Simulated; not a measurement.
## FeBO₃: does the functional change the magnetic order?

```
CELL_PARAMETERS angstrom
2.31300 1.33541 4.83100
-2.31300 1.33541 4.83100
0.00000 -2.67082 4.83100
ATOMIC_POSITIONS crystal
Fe 0.00000 0.00000 0.00000
Fe 0.50000 0.50000 0.50000
B 0.25000 0.25000 0.25000
B 0.75000 0.75000 0.75000
O 0.54810 0.95190 0.25000
O 0.25000 0.54810 0.95190
O 0.95190 0.25000 0.54810
O 0.45190 0.04810 0.75000
O 0.75000 0.45190 0.04810
O 0.04810 0.75000 0.45190
```

The same starts (parallel, antiparallel patterns that fit this cell, and no moments) were run with plane-wave PAW DFT (atoms fixed, collinear spin, no spin-orbit coupling; 6×6×6 Γ-centred mesh, fermi-dirac occupations of width 0.050 eV) at these levels: PBE, 420 eV; PBE with U_eff = 4.0 eV on Fe d (all-electron-ortho-atomic projectors), 420 eV.

Problem. Which order does each level favour, and how strongly?

Solution. The runs give, at zero smearing:

| level | lowest state | mean moment on Fe (μB) | parallel less best compensated antiparallel (meV per Fe) | gain over no moments (meV per Fe) |
| --- | --- | --- | --- | --- |
| PBE | antiparallel, compensated | 3.68 | +293 | 809 |
| PBE + U | antiparallel, compensated | 3.95 | +147 | 2105 |

Site moments are taken in small spheres that don't touch (radius about 0.4 of the atom's shortest bond), so those of the magnetic atoms read low. Both levels favour antiparallel moments: the difference runs from +147 to +293 meV per Fe. The moment grows from 3.68 μB under PBE to 3.95 μB under PBE + U.

The cell is that of a Crystallography Open Database entry, unchanged.

Caveats: only orders that fit this cell were tried, so the true order may need a larger cell or canted moments; atoms and cell are held at the entry's values; differences under about 5 meV per magnetic atom weren't tested against a denser mesh or another U, and are taken as unresolved; the U is a value in common use, not computed for this crystal; the state without moments isn't the paramagnet, so the last column is no ordering energy, and a U inflates it; the entry's cell stands up to +7 GPa off zero pressure at these levels.
